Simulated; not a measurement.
## SiO2 and a variant

Base: a Materials Project structure (computed, not necessarily an observed phase) whose atoms were relaxed with PBE, the cell held.

```
Si O
1.0
     4.93078    0.00000    0.00000
     0.00000    8.17971    0.00000
    -2.37805    0.00000    4.40403
Si O
4 8
Cartesian
  2.0087 7.6728 1.5169
  2.9799 4.6088 1.3670
  0.5441 3.5829 2.8872
  -0.4271 0.5190 3.0370
  0.7988 7.7189 2.6022
  2.4769 6.1406 1.3417
  -0.7084 4.5014 2.4068
  1.1146 4.1629 4.2952
  1.7540 3.6290 1.8018
  0.0759 2.0508 3.0623
  3.2611 0.4116 1.9972
  1.4381 0.0731 0.1088
```

Atom numbers follow the list; atoms alike are taken as one site, whose name carries the number of the first.

The numbers come from a DFT calculation (PBE, plane waves and PAW (field gradients read without the response of the frozen cores, which leaves them typically 4 to 6 % off), scalar-relativistic, 420 eV cutoff, Γ-centred 5×3×5 k-points, Fermi–Dirac smearing 0.02 eV).

Gradients in 10²¹ V/m²:

| site | atoms | V_zz base | η base | V_zz variant | η variant |
| --- | --- | --- | --- | --- | --- |
| Si1 | 1 | 0.40 | 0.61 | 1.16 | 0.09 |
| Si3 | 3 | 0.40 | 0.61 | 0.44 | 0.43 |
| Si2 | 2 | 0.36 | 0.32 | -0.83 | 0.25 |
| Si4 | 4 | 0.36 | 0.32 | 0.32 | 0.33 |
| O5 | 5 | 9.51 | 0.26 | 9.68 | 0.26 |
| O9 | 9 | 9.51 | 0.26 | 9.53 | 0.27 |
| O6 | 6 | 10.82 | 0.04 | 10.71 | 0.07 |
| O10 | 10 | 10.82 | 0.04 | 10.82 | 0.04 |
| O7 | 7 | 9.87 | 0.19 | 9.86 | 0.20 |
| O11 | 11 | 9.87 | 0.19 | 9.82 | 0.23 |
| O8 | 8 | 9.58 | 0.25 | 9.55 | 0.25 |
| O12 | 12 | 9.58 | 0.25 | 9.64 | 0.27 |

Task: Which change was made?
A. volume scaled by 0.95, ions at fixed fractional positions
B. xy engineering shear strain of +2 %, ions at fixed fractional positions
C. atom 6 (O) moved by 0.10 Å along (-0.045, -0.059, -0.067) Å
D. volume scaled by 1.03, ions at fixed fractional positions

Result: C. It leaves 12 symmetry-distinct sites where the base has 6; another option leaves as many, so the size and sign of the changes have to decide. The largest change of V_zz along a kept axis is on Si1, from 0.40 to 1.16. In per cent, |V_zz| changes by -1 to +2 on O (all sites that start above 0.5). Where |V_zz| stays above 0.1 and the axes keep their order, η moves most on Si1, from 0.61 to 0.09. On Si2 the largest principal value lies along another axis in the second run, so the two V_zz can't be compared directly.

For the variant: The atoms aren't relaxed after the move (largest force 3.0 eV/Å).

Run times: 5 timed runs behind this (inputs of 12 atoms) needed 14 to 44 s of wall time each (median 21 s), on one thread of Intel Xeon Platinum 8488C (Sapphire Rapids). Launch command: `dft run input.yaml --threads 1 --pin off --max-ram 3072MiB --backend cpu --events-out ev --progress --plain --runs-dir out`. The hosts were shared, and the program was a development build.
